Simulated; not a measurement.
The system is Lu2CCl2.

```xyz
5
Lattice="1.7934 1.0354 9.1526 -1.7934 1.0354 9.1526 0.0000 -2.0709 9.1526" Properties=species:S:1:pos:R:3 pbc="T T T"
Lu    0.0000    0.0000   24.1698
Lu    0.0000    0.0000    3.2880
Cl    0.0000    0.0000    7.5840
Cl    0.0000    0.0000   19.8738
C     0.0000    0.0000   13.7289
```

The cell comes from a database or a generator and needn't be the stable form of this composition.

* Program: an electronic-structure code
* Task: single point
* Functional: PBE
* Potentials or basis: built-in PAW
* Cutoff: 420 eV (not typed: the program's choice for these potentials)
* k mesh: 9 × 9 × 9
* Occupations: fermi-dirac, width 0.05 eV
* Spin: no spin polarisation

On this cell: pressure 2.0 GPa; largest force 0.099 eV/Å; band gap on the k mesh 0.96 eV, indirect (least direct gap 1.09 eV).

The same run follows on a disturbed copy (atoms moved at random, drawn with an rms of 0.05 Å):

```
Lu Cl C
1.0
     1.79341    1.03543    9.15260
    -1.79341    1.03543    9.15260
     0.00000   -2.07085    9.15260
Lu Cl C
2 2 1
Direct
  0.87817 0.85613 0.90724
  0.11831 0.11763 0.12437
  0.29146 0.26063 0.27861
  0.73292 0.72960 0.70560
  0.50384 0.50419 0.48919
```

Question: What changes?

Answer: The energy moves by +6.9 meV/atom; pressure 1.7 GPa; largest force 0.441 eV/Å; band gap on the k mesh 0.97 eV, indirect (least direct gap 1.08 eV).

Forces on the atoms (eV/Å):
```
Lu  -0.059  0.404  0.004
Lu   0.073  0.041 -0.433
Cl  -0.086 -0.054 -0.032
Cl  -0.009 -0.114  0.130
C    0.080 -0.277  0.331
```

Stress tensor (GPa, compression positive):
```
 1.77 -0.02 -0.60
-0.02  1.50  0.99
-0.60  0.99  1.74
```

Caveats: odd divisions of the mesh miss points on the zone boundary, where band edges often lie, so the gap on the mesh can be too wide; spin-orbit coupling is left out, which moves the levels of the heavy elements.

A k mesh can miss the band edges.

Timing: of two timed runs behind this (PBE single point; inputs of 5 atoms), the shorter took 18 s of wall time and the longer 2.4 min, on 2 threads of Arm Neoverse V1. Launch command: `dft run input.yaml --threads 2 --pin off --max-ram 5120MiB --backend cpu --events-out ev --progress --plain --runs-dir out`. The hosts were shared, and the program was a development build.
